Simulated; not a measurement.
Compressing Mo2N: a fit and a missing row

Mo2N, R-3m, a = 2.881 Å, c = 14.973 Å. The structure is a Materials Project entry; whether it is the stable form wasn't checked. The program: r2SCAN, PAW, 500 eV, Γ-centred 18×18×18 mesh on 3 atoms, Gaussian smearing 0.10 eV; no spin polarisation. Shape and atoms are relaxed at each volume; pressure is positive in compression.

```tsv
V (Å³/atom)	P (GPa)
11.237	22.94
11.596	?
11.955	0.00
12.313	-8.98
12.672	-16.60
```

Take V0 = 11.955 Å³/atom, fit the third-order Birch–Murnaghan form to the other rows, and predict the missing pressure.

With the Eulerian strain f = ½[(V0/V)^(2/3) − 1] and y = P/[3f(1 + 2f)^(5/2)], the form is the line y = B0 + 1.5 B0 (B0′ − 4) f. Rows (f, y): 0.02108, 327.2; -0.00974, 322.8; -0.01904, 320.2. Means f = -0.002567, y = 323.40; Σ(Δf)² = 0.0008820, ΣΔfΔy = 0.1469; the slope is their ratio. y = 323.8 + 166.5 f GPa, so B0 = 323.8 GPa and B0′ = 4 + 2 × (166.5)/(3 × 323.8) = 4.34. At V = 11.596, f = 0.01027, y = 325.51 and P = 10.55 GPa. The run gave 10.55 GPa, the same to the digits shown.

Spin polarisation was left out, and a magnetic state may lie lower.

Wall time of the runs with 3 atoms in the input, where recorded: r2SCAN fixed-volume relaxation (4 runs), 2.7 to 3.4 min each; r2SCAN cell relaxation, 4.1 min. They ran on one thread of Intel Xeon Platinum 8259CL (Skylake/Cascade Lake). Each time covers all that its run computed. The hosts were shared, and the program was a development build.
